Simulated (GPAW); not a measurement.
Runs of GPAW 26.7.0 on BP. It takes space group F-43m (No. 216, cubic). The conventional cell has a = 4.538 Å, b = 4.538 Å, c = 4.538 Å, α = 90.00°, β = 90.00°, γ = 90.00°. P (site symmetry -43m) has 4 B at 1.97 Å as nearest neighbours. B (site symmetry -43m) is surrounded by 4 P at 1.97 Å. 

```csv
task,level,potentials or basis,cell,k mesh,cutoff (eV),smearing,band path,band points,eigensolver,k mesh for the DOS,dos width,gap on the mesh (eV),pressure (GPa),V0 of scaled cells (Å³/atom),relaxed volume (Å³/atom),B0 (GPa)
band structure,vdW-DF,"GPAW PAW data sets (gpaw-data 1.2.1), pw",as given,10 × 10 × 10,800,fermi-dirac 0.05 eV,"GXWKGLUWLK,UX",80,-,-,-,1.48,-,-,-,-
equation of state,PBE,"SG15 ONCV 1.2, pw",as given,10 × 10 × 10,1100,fermi-dirac 0.05 eV,-,-,-,-,-,-,-,11.71,-,160
density of states,BLYP+D3(BJ),"PAW data sets generated in the run's folder for this functional, pw",as given,10 × 10 × 10,800,fermi-dirac 0.05 eV,-,-,davidson,15 × 15 × 15,0.1 eV,1.51,-3.3,-,-,-
equation of state,PBEsol+D3(BJ),"PAW data sets generated in the run's folder for this functional, pw",as given,10 × 10 × 10,800,fermi-dirac 0.05 eV,-,-,-,-,-,-,-,11.33,-,176
relaxation of cell and atoms,BLYP,"PAW data sets generated in the run's folder for this functional, pw",relaxed,10 × 10 × 10,800,fermi-dirac 0.05 eV,-,-,davidson,-,-,1.56,-0.1,-,(a),-
equation of state,BEEF-vdW,"GPAW PAW data sets (gpaw-data 1.2.1), pw",as given,10 × 10 × 10,800,fermi-dirac 0.05 eV,-,-,-,-,-,-,-,11.81,-,160
relaxation of cell and atoms,PBEsol+D4,"PAW data sets generated in the run's folder for this functional, pw",relaxed,10 × 10 × 10,800,fermi-dirac 0.05 eV,-,-,-,-,-,(b),0.1,-,11.37,-
equation of state,PBE+D3,"GPAW PAW data sets (gpaw-data 1.2.1), pw",as given,10 × 10 × 10,800,fermi-dirac 0.05 eV,-,-,-,-,-,-,-,11.61,-,166
relaxation of cell and atoms,RPBE+D3(BJ),"the program's PAW data sets (release 1.2.1) made for this functional, pw",relaxed,10 × 10 × 10,800,fermi-dirac 0.05 eV,-,-,-,-,-,1.12,-0.1,-,10.63,-
band structure,SCAN,"GPAW PAW data sets (gpaw-data 1.2.1), pw",as given,10 × 10 × 10,800,fermi-dirac 0.05 eV,"GXWKGLUWLK,UX",100,-,-,-,1.53,-1.2,-,-,-
relaxation of cell and atoms,PBE+D4,"GPAW PAW data sets (gpaw-data 1.2.1), pw",relaxed,10 × 10 × 10,800,fermi-dirac 0.05 eV,-,-,-,-,-,(d),0.1,-,(c),-
```

Alike in all rows: no spin polarisation.

Question: Fill in the values left out.

Answer: (a) 12.15; (b) 1.10; (c) 11.44; (d) 1.21.

Caveats: the real-space grid changes only in steps as the cell moves (some runs); the PAW data sets were made with another functional, which shifts forces and pressure a little (some runs).

A k mesh can miss the band edges.

Not every run made on this cell is shown here.

Cost: 11 timed runs behind this (inputs of 2 atoms) took 30 s to 2.3 min of wall time each (median 80 s), on one thread of various AMD EPYC and Arm Neoverse processors. Of these: vdW-DF band structure, 30 s; RPBE+D3(BJ) cell relaxation, 50 s; PBE+D4 cell relaxation, 80 s; PBE+D3 equation of state, 1.7 min; SCAN band structure, 1.9 min; BLYP cell relaxation, 2.3 min. Each time covers all that its run computed. The hosts were shared with other jobs.
